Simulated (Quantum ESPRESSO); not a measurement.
**TiS2: equation of state with PBE**

TiS2:

```
CELL_PARAMETERS angstrom
3.41200 0.00000 0.00000
-1.70600 2.95488 0.00000
0.00000 0.00000 5.69500
ATOMIC_POSITIONS crystal
Ti 0.00000 0.00000 0.00000
S 0.66667 0.33333 0.75000
S 0.33333 0.66667 0.25000
```

| Quantity | Value |
| --- | --- |
| Program | Quantum ESPRESSO 7.5 |
| Task | equation of state |
| Functional | PBE |
| Potentials or basis | GBRV 1.5 PBE |
| Cutoff | 612 eV |
| Density cutoff | 4898 eV |
| k mesh | 9 × 9 × 5 |
| Occupations | fermi-dirac, width 0.05 eV |
| Spin | no spin polarisation |
| Mixing beta | 0.5 |
| Most SCF iterations | 120 |
| SCF threshold | 6e-10 Ry |

```json
{
  "Equilibrium volume": "19.21 Å³/atom",
  "Bulk modulus at fixed shape and positions": "96 GPa",
  "Pressure derivative of the bulk modulus": "4.0"
}
```

Energy against volume, from the lowest point:
```csv
volume (Å³/atom),energy (meV/atom)
17.991,25.62
18.374,11.59
18.756,3.23
19.139,0.00
19.522,1.41
19.905,7.02
20.287,16.45
```

All runs of the series together: 4.4 min on 1 thread of AMD EPYC 7B13 (Zen 3) (shared host).

Caveat: the cell was scaled at fixed shape and fractional positions, which overstates the stiffness of a crystal with free parameters, most of all of layers and chains.
